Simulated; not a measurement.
AlGa3N4: where the heat goes in a short trajectory

Computed with an electronic-structure code, DFT PBE, scalar-relativistic, plane waves, PAW. Cutoff 420 eV, shifted (0.5, 0.5, 0.5 steps) 2×2×2 k-points, Fermi–Dirac smearing of 0.1 eV. The mesh is coarse. No spin polarisation.

16 atoms start on the lattice sites below (V = 186.0 Å³, 1.04 times the source cell's; static pressure -2.18 GPa, largest force component 0.02 eV/Å) with velocities drawn for 1200 K; Langevin thermostat aiming at the same temperature, at which the real crystal may have melted, fixed cell, 54 steps of 2 fs.

```yaml
crystal:
  lattice:
    - [-4.53053, 4.53053, 0.00000]
    - [0.00000, 4.53053, -4.53053]
    - [-4.53053, 0.00000, -4.53053]
  atoms:
    - { symbol: Al, position: [0.50000, 0.50000, 0.50000] }
    - { symbol: Al, position: [0.00000, 0.00000, 0.00000] }
    - { symbol: Ga, position: [0.50000, 0.00000, 0.00000] }
    - { symbol: Ga, position: [0.00000, 0.50000, 0.50000] }
    - { symbol: Ga, position: [0.50000, 0.50000, 0.00000] }
    - { symbol: Ga, position: [0.00000, 0.00000, 0.50000] }
    - { symbol: Ga, position: [0.00000, 0.50000, 0.00000] }
    - { symbol: Ga, position: [0.50000, 0.00000, 0.50000] }
    - { symbol: N, position: [0.62214, 0.13357, 0.62214] }
    - { symbol: N, position: [0.12214, 0.63357, 0.12214] }
    - { symbol: N, position: [0.62214, 0.62214, 0.62214] }
    - { symbol: N, position: [0.12214, 0.12214, 0.12214] }
    - { symbol: N, position: [0.13357, 0.62214, 0.62214] }
    - { symbol: N, position: [0.63357, 0.12214, 0.12214] }
    - { symbol: N, position: [0.62214, 0.62214, 0.13357] }
    - { symbol: N, position: [0.12214, 0.12214, 0.63357] }
```

```
t (fs) T (K) kinetic energy (meV/atom) potential energy over the first frame (meV/atom) P with the kinetic part (GPa)
   0.0   1125                      145.4                                               0.0                          -0.85
   6.0    675                       87.2                                              31.6                          -0.42
  12.0    589                       76.1                                              74.0                           0.78
  18.0    758                       98.0                                              73.7                           0.84
  24.0    983                      127.1                                              68.6                           0.56
  30.0   1128                      145.8                                              88.0                           0.76
  36.0    878                      113.4                                             132.1                           1.28
  42.0    961                      124.3                                             152.6                           1.39
  48.0    756                       97.7                                             151.1                           0.69
  54.0   1006                      130.1                                             128.5                           0.33
  60.0   1089                      140.8                                             120.1                           0.55
  66.0    914                      118.2                                             152.2                           1.37
  72.0    739                       95.5                                             171.7                           1.82
  78.0   1136                      146.9                                             155.8                           1.80
  84.0   1136                      146.8                                             151.7                           1.51
  90.0    905                      116.9                                             169.3                           1.61
  96.0    992                      128.3                                             156.9                           1.41
 102.0   1499                      193.8                                             108.5                           1.14
 108.0   1691                      218.6                                             106.7                           1.83
```

T counts 3N degrees of freedom. Means over every step of the second half, not only the rows shown: T = 1091 K, kinetic energy 141.0 meV/atom, potential energy 143.4 meV/atom, P = 1.34 GPa.

Does the potential energy follow equipartition for harmonic vibrations?

In a harmonic crystal each vibration holds as much potential as kinetic energy on average; T is counted on all 3N degrees of freedom here, and the thermostat also drives the centre of mass, which has no potential energy, so the share is (N − 1)/N of the kinetic energy, 132.2 meV/atom. The run has 143.4, a ratio of 1.08. That is near one, as for a crystal vibrating about its sites. So short a run gives a rough mean.

Split the rise of pressure into the kinetic part and the rest. Can a thermal Grüneisen parameter be estimated?

The program counts the kinetic part as N k_B T/V = 1.30 GPa. The pressure lies 3.52 GPa over the static one in all, so the forces add 2.23 GPa. For a harmonic mode with ω ∝ V^(−γ) and an amplitude that scales with the cell, the forces add (2γ − 2/3)U/V, which needs no equipartition; when U equals the kinetic energy K, this and the kinetic part 2K/(3V) sum to the Mie–Grüneisen γE_th/V. With U = N × 143.4 meV, γ = 1/3 + V ΔP_forces/(2U) = 0.90, for harmonic vibrations a mean over the modes weighted by their potential energy, for uniform scaling of the cell (in a layered or otherwise anisotropic crystal this differs from γ under hydrostatic pressure). Most solids fall between 1 and 3, and tetrahedral, framework and layered ones often lower; anharmonic motion and pressure swings in a cell of 16 atoms make this value uncertain by tenths or more.

Cost: 1 run of about 6 core-minutes (earlier runs that led there not counted), on Intel Xeon Platinum 8488C (Sapphire Rapids) (shared hosts).